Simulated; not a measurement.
BP:

```
P B
1.0
     0.00000    2.26900    2.26900
     2.26900    0.00000    2.26900
     2.26900    2.26900    0.00000
P B
1 1
Cartesian
  3.4195 3.3838 3.4197
  0.0007 -0.0173 0.0444
```

The cell isn't the ideal one: atoms moved at random, drawn with an rms of 0.05 Å.

```yaml
Program: an electronic-structure code
Task: relaxation of the atoms
Functional: SVWN5
Potentials_or_basis: built-in PAW large core
Cutoff: 420 eV
Density_cutoff: 1680 eV
k_mesh: 8 × 8 × 8
Occupations: fermi-dirac, width 0.025 eV
Spin: no spin polarisation
```

At the start: pressure -5.2 GPa; volume 11.68 Å³/atom.

Question: Where does the relaxation end?

Answer: Over 3 steps the energy falls by 4.9 meV/atom; space group F-43m (No. 216, to 0.05 Å).

Step by step:
```
step  energy change (eV)  largest force (eV/Å)  pressure (GPa)
   1              0.0000                0.6056           -5.24
   2             -0.0076                0.2788           -5.32
   3             -0.0097                0.0058           -5.33
```

Final structure:
```yaml
crystal:
  lattice:
    - [0.00000, 2.26900, 2.26900]
    - [2.26900, 0.00000, 2.26900]
    - [2.26900, 2.26900, 0.00000]
  atoms:
    - { symbol: P, position: [0.75077, 0.76256, 0.74113] }
    - { symbol: B, position: [0.00076, 0.01262, 0.99103] }
```

Caveat: the thresholds are loose for stress.

Timing: the SVWN5 relaxation behind this (2 atoms in its input) took 8.8 s of wall time on 2 threads of Arm Neoverse V1. The host was shared, and the program was a development build.
